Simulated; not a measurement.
## NaCuTe: short molecular dynamics at 800 K

All numbers below come from DFT PBE, scalar-relativistic, plane waves, PAW. The runs took a 420 eV cutoff, a shifted (0.5, 0.5, 0.5 steps) 2×2×2 mesh and Fermi–Dirac smearing (0.069 eV). The mesh is coarse. Spin–orbit coupling is left out, which matters for the heavy elements here. No spin polarisation.

18 atoms, starting at 1.02 times the perfect crystal's volume (space group P4/nmm, the cell as given, not relaxed at this level); Nosé–Hoover thermostat at 800 K, fixed cell; 30 steps of 3 fs. The run is short and not equilibrated.

First frame:

```
Na Cu Te
1.0
    -4.40901    4.40901    0.00000
     0.00000    0.00000   -7.15709
    -4.40901   -8.81801    0.00000
Na Cu Te
6 6 6
Direct
  0.00000 0.83400 0.50000
  0.33333 0.83400 0.16667
  0.66667 0.83400 0.83333
  0.50000 0.16600 0.50000
  0.83333 0.16600 0.16667
  0.16667 0.16600 0.83333
  0.33333 0.50000 0.66667
  0.66667 0.50000 0.33333
  0.00000 0.50000 0.00000
  0.16667 0.50000 0.33333
  0.50000 0.50000 0.00000
  0.83333 0.50000 0.66667
  0.00000 0.27700 0.50000
  0.33333 0.27700 0.16667
  0.66667 0.27700 0.83333
  0.50000 0.72300 0.50000
  0.83333 0.72300 0.16667
  0.16667 0.72300 0.83333
```

- Mean temperature over the second half: 283 K
- Mean pressure over the second half (kinetic part included): 1.8 GPa
- Mean potential energy above the perfect crystal (as given, at volume ratio 1; besides heat the difference comes from the volume, 2 % larger, and the crystal's own forces of up to 0.11 eV/Å and pressure of 0.6 GPa; its own run had another smearing, without effect beside its gap): 68 meV/atom
- Drift of the conserved energy over the run: 0.036 meV/atom
- Mean-square drift of Cu from first to last step (mean shift of all atoms removed): 0.13 Å²
- Mean-square drift of Na from first to last step (mean shift of all atoms removed): 0.10 Å²
- Mean-square drift of Te from first to last step (mean shift of all atoms removed): 0.03 Å²

Pair distribution functions g(r), second half of the run, up to half the cell's height:

| r (Å) | Cu-Cu | Cu-Te | Na-Te |
| --- | --- | --- | --- |
| 2.25 | 0.0 | 0.0 | 0.0 |
| 2.35 | 0.0 | 0.9 | 0.0 |
| 2.45 | 0.8 | 3.0 | 0.0 |
| 2.55 | 0.9 | 7.1 | 0.0 |
| 2.65 | 0.7 | 2.0 | 0.0 |
| 2.75 | 0.5 | 8.2 | 0.0 |
| 2.85 | 0.0 | 2.4 | 1.3 |

Along the run (potential energy from its first value; pressure with the kinetic part):

| t (fs) | T (K) | ΔE_pot (meV/atom) | P (GPa) |
| --- | --- | --- | --- |
| 0.0 | 800 | 0.0 | 0.2 |
| 3.0 | 794 | 0.7 | 0.1 |
| 6.0 | 782 | 2.2 | 0.1 |
| 9.0 | 764 | 4.4 | 0.2 |
| 12.0 | 741 | 7.3 | 0.2 |
| 15.0 | 712 | 10.8 | 0.3 |
| 18.0 | 679 | 14.8 | 0.3 |
| 21.0 | 642 | 19.4 | 0.4 |
| 24.0 | 602 | 24.5 | 0.5 |
| 27.0 | 559 | 29.8 | 0.7 |
| 30.0 | 514 | 35.5 | 0.8 |
| 33.0 | 468 | 41.2 | 0.9 |
| 36.0 | 423 | 46.9 | 1.0 |
| 39.0 | 379 | 52.5 | 1.2 |
| 42.0 | 338 | 57.8 | 1.3 |
| 45.0 | 301 | 62.5 | 1.4 |
| 48.0 | 269 | 66.7 | 1.5 |
| 51.0 | 243 | 70.2 | 1.6 |
| 54.0 | 224 | 72.8 | 1.7 |
| 57.0 | 213 | 74.5 | 1.8 |
| 60.0 | 208 | 75.4 | 1.9 |
| 63.0 | 211 | 75.4 | 1.9 |
| 66.0 | 221 | 74.7 | 1.9 |
| 69.0 | 236 | 73.2 | 1.9 |
| 72.0 | 257 | 71.3 | 1.9 |
| 75.0 | 282 | 68.9 | 1.9 |
| 78.0 | 310 | 66.2 | 1.9 |
| 81.0 | 340 | 63.4 | 1.9 |
| 84.0 | 372 | 60.6 | 1.9 |
| 87.0 | 404 | 57.8 | 1.8 |
| 90.0 | 435 | 55.2 | 1.8 |

Cost: 1 run of about 5.9 core-minutes (earlier runs that led there not counted), on Intel Xeon 6975P-C (Granite Rapids) (shared hosts).